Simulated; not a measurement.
Runs of the program on MoS2. The cell holds a slab with vacuum, 6 atoms: a = 3.185 Å, b = 3.185 Å, c = 21.671 Å, α = 90.00°, β = 90.00°, γ = 120.00°.

```tsv
task	level	spin	cell	k mesh	cutoff (eV)	points for each segment of the path	gap on the mesh (eV)	relaxed volume (Å³/atom)	largest force (eV/Å)
relaxation of cell and atoms	RPBE+D3(BJ)	off	relaxed	10 × 10 × 2	420	-	-	14.49	0.01
band structure	revPBE	off	as given	10 × 10 × 2	420	14	1.39	-	0.36
band structure	PBEsol	off	as given	10 × 10 × 2	420	14	1.38	-	0.13
band structure	r2SCAN	off	as given	10 × 10 × 2	500	14	1.46	-	0.03
relaxation of cell and atoms	revPBE+D4	off	relaxed	10 × 10 × 2	420	-	1.14	(c)	0.01
relaxation of cell and atoms	BLYP	off	relaxed	10 × 10 × 2	420	-	1.40	36.05	-
relaxation of cell and atoms	PBEsol	off	relaxed	10 × 10 × 2	420	-	1.44	(b)	-
band structure	LDA	SOC, no magnetisation	as given	7 × 7 × 2	420	14	1.46	-	0.38
band structure	BLYP	off	as given	10 × 10 × 2	420	14	1.37	-	0.74
relaxation of cell and atoms	revPBE	off	relaxed	10 × 10 × 2	420	-	1.68	34.49	-
relaxation of cell and atoms	revPBE+D3(BJ)	off	relaxed	10 × 10 × 2	420	-	(a)	16.56	-
relaxation of cell and atoms	RPBE+D4	off	relaxed	10 × 10 × 2	420	-	1.15	30.02	-
```

Alike in all rows: potentials or basis built-in PAW; smearing fermi-dirac 0.05 eV.

**Question.** Estimate the missing entries.

**Answer.** (a) 0.65; (b) 30.71; (c) 30.16.

Caveats: the PAW data sets come from PBE, with cores solved anew for the run's functional, which leaves a small shift of forces and pressure; the plane-wave basis is chosen anew once the cell has moved, so the energies of steps on either side of that aren't comparable (some runs); the k mesh misses the band edges, so the gap on the mesh is wider than the one along the path (some runs); the volume moved by over 15 % (some runs).

A k mesh can miss the band edges, and rows without SOC leave out spin-orbit coupling on Mo.

Runs at the PBE level aren't shown here.

Run times: 12 timed runs behind this (inputs of 6 atoms) took 34 s to 6.1 min of wall time each (median 83 s), on 2 threads of Intel Xeon at 2.5 GHz (Skylake/Cascade Lake). For example: BLYP band structure, 34 s; revPBE band structure, 58 s; r2SCAN band structure, 64 s; revPBE cell relaxation, 2.1 min; revPBE+D3(BJ) cell relaxation, 4.6 min; LDA band structure with spin-orbit coupling, 6.1 min. The times give a sense of scale, and aren't a controlled comparison. The hosts were shared, so the times are rough. The program was a development build.
